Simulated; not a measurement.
Run this with the program, Python API and show what comes out.

The script reads `laof.vasp`:
```text
LaOF
1.0
   2.02550000    1.16942297    6.73733333
  -2.02550000    1.16942297    6.73733333
   0.00000000   -2.33884594    6.73733333
La O F
2 2 2
Direct
   0.24200000    0.24200000    0.24200000
   0.75800000    0.75800000    0.75800000
   0.37000000    0.37000000    0.37000000
   0.63000000    0.63000000    0.63000000
   0.12200000    0.12200000    0.12200000
   0.87800000    0.87800000    0.87800000
```

The script, `dfpt_laof.py`:
```python
from pathlib import Path
import warnings

import dft as az
from ase.io import read
import numpy as np


def main() -> None:
    warnings.simplefilter("ignore", az.DeckWarning)

    atoms = read("laof.vasp", format="vasp")
    cell = az.Crystal.from_ase(atoms)

    calc = (
        cell.calculation()
        .functional(az.Functional.PBESOL, dispersion="d3bjatm")
        .occupations(az.OccupationsMethod.FIXED)
        .kpoints(6, 6, 6)
        .phonons("dfpt")
    )
    done = calc.run(threads=1, pin="off", runs_dir="runs")
    ph = done.phonons

    print("Gamma modes (1/cm):", " ".join(f"{w:.1f}" for w in ph.gamma_omega_inv_cm))
    print("in meV:", " ".join(f"{w * 0.1239842:.2f}" for w in ph.gamma_omega_inv_cm))


if __name__ == "__main__":
    main()
```

Running `python dfpt_laof.py` prints:
```text
Gamma modes (1/cm): 0.0 0.0 0.0 61.2 61.2 111.5 115.5 115.5 189.9 234.1 234.1 281.5 324.4 324.4 341.6 341.6 347.3 379.5
in meV: 0.00 0.00 0.00 7.59 7.59 13.82 14.32 14.32 23.55 29.03 29.03 34.90 40.21 40.21 42.35 42.35 43.06 47.06
```

Reading the output:
- The cell isn't relaxed first, so the values belong to this volume.
- No non-analytic term is added, so at the zone centre the longitudinal optical modes of a polar crystal aren't split off.
- The starting cell is as deposited in a crystallographic database; the results hold for this polymorph, which needn't be the stable one.
- The structure is taken as given; imaginary modes can come from an unrelaxed or unstable start.
- The whole script took 3.9 min on 1 thread of Arm Neoverse V2, with other jobs on the host, peak memory 1.3 GiB.
